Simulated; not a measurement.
## What moves the gap on the k mesh of LiBr?

```xyz
2
Lattice="0.0000 2.7445 2.7445 2.7445 0.0000 2.7445 2.7445 2.7445 0.0000" Properties=species:S:1:pos:R:3 pbc="T T T"
Li    0.0000    0.0000    0.0000
Br    2.7445    2.7445    2.7445
```

Atom numbers follow the list: Li1, Br2.

The cell is COD entry 1011363, as deposited and not checked against the literature; nothing was relaxed. It is an old determination, and later ones may differ.

Computed with an electronic-structure code, DFT, PBE, all-electron LAPW, scalar-relativistic.

The runs use a Γ-centred 8×8×8 k mesh, Fermi–Dirac smearing of 0.03 eV, basis error target 1 meV/atom, no spin polarisation.

Semilocal functionals give too small gaps.

In this reference run the gap on the k mesh is 4.97 eV. Each change below is made alone, on the same k mesh, with fractional coordinates held unless an atom is moved; x, y and z are the Cartesian axes.

Task: One change shifts the gap on the k mesh by 0.00 eV. Which?
A. volume scaled by 0.98
B. volume scaled by 0.96
C. atom 1 (Li) moved by (0.0566, 0.0566, 0.0000) Å
D. xy engineering shear strain of -1.5 %
E. x and y strained by +4 %, z held
F. functional r2scan

Result: C. The others give: x and y strained by +4 %, z held, -0.35 eV; xy engineering shear strain of -1.5 %, -0.05 eV; functional r2scan, +0.89 eV; volume scaled by 0.96, +0.19 eV; volume scaled by 0.98, +0.09 eV.

Cost: 7 timed runs behind this (inputs of 2 atoms) took 3.2 to 14 s of wall time each (median 5.9 s), on one thread of Arm Neoverse V1 (where recorded). Launch command: `dft run input.yaml --threads 1 --pin off --max-ram 2048MiB --backend cpu --events-out ev --progress --plain --runs-dir out`. Some hosts were shared, and the program was a development build.
